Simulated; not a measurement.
InGa2N3: pressure coefficient of the gap from its deformation potential

Theory: DFT PBEsol, scalar-relativistic, plane waves, PAW. Cutoff 420 eV, mesh 6×6×6 in the first runs.

The relaxed cell is Cmc2_1 with a = 9.906 Å, b = 5.714 Å, c = 5.336 Å. An equation of state gives B0 = 169.4 GPa at V0 = 12.583 Å³/atom, and gaps on the k mesh of 1.146 eV at 12.206 Å³/atom, 0.997 eV at 12.583 Å³/atom, 0.849 eV at 12.961 Å³/atom.

Q: Predict dE_g/dP at zero pressure, and compare with cells relaxed under pressure.

A: A parabola in ln V through the three points has the slope a = dE_g/d ln V = -4.94 eV at V0. Since dP = −B d ln V, dE_g/dP = −a/B = 29.2 meV/GPa. Separate runs under pressure gave gaps (over the zone) of 0.967 eV at -1.02 GPa, 0.997 eV at -0.01 GPa, 1.026 eV at 1.03 GPa, a slope of 29.2 meV/GPa at zero. The two routes agree within 0.1 meV/GPa. Compression widens this gap. Pressure coefficients of semilocal functionals are as a rule better than their gaps.

Timing: 15 of the runs behind this (inputs of 12 atoms) took 56 s to 6.9 min of wall time each (median 88 s), on 2 threads of various Arm Neoverse and Intel Xeon processors. The hosts were shared, and the program was a development build.
